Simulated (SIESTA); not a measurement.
# TaRu under changes of volume

One of the cells (16.445 Å³/atom); the others are scaled copies at fixed shape and fractional positions:

```
Ta Ru
1.0
     1.66508   -2.35712    0.00000
     1.66508    2.35712    0.00000
     0.00000    0.00000    4.18999
Ta Ru
1 1
Cartesian
  1.6651 0.0000 2.0950
  0.0000 0.0000 0.0000
```

The cell comes from a database or a generator and needn't be the stable form of this composition.

| Quantity | Value |
| --- | --- |
| Program | SIESTA 5.4.2 |
| Functional | PBEsol |
| Potentials or basis | PseudoDojo 0.4 standard (PBEsol files) |
| Basis | DZP (energy shift 0.003 Ry; two zetas on semicore shells) |
| Grid cutoff | 800 Ry |
| Energy shift | 0.003 Ry |
| k mesh | 10 × 10 × 7 |
| Occupations | fermi-dirac, width 0.05 eV |
| Spin | no spin polarisation |

```csv
volume (Å³/atom),energy over the lowest point (meV/atom),pressure (GPa)
15.155,14.81,9.9
15.477,1.47,3.6
15.800,0.00,-1.9
16.445,27.55,-11.3
16.767,54.61,-15.3
17.090,?,?
```

Q: What does the run at 17.090 Å³/atom give?

A: Energy over the lowest point 89.19 meV/atom; pressure -18.8 GPa.

Worked out: A Birch-Murnaghan fit of order 3 (a polynomial in V^(-2/3)) to the other rows has its minimum at 15.68 Å³/atom with B0 = V·E''(V) = 266 GPa and B' = 4.2 at fixed shape and positions, which overstates the stiffness. It gives 89.39 meV/atom at 17.090 Å³/atom, against the run's 89.19, and -dE/dV = -19.0 GPa, against -18.8.

Energies are extrapolated to zero smearing.

Caveats: short orbitals over semicore shells can move pressures by several GPa; the basis of atomic orbitals isn't converged, which shifts pressures, moduli and gaps.

Timing: 6 timed runs behind this (PBEsol single point; inputs of 2 atoms) took 68 to 80 s of wall time each (median 73 s), on one thread of Arm Neoverse V2. Launch command of the longest: `siesta TaRu.fdf > TaRu.out 2>&1`. The hosts were shared with other jobs.
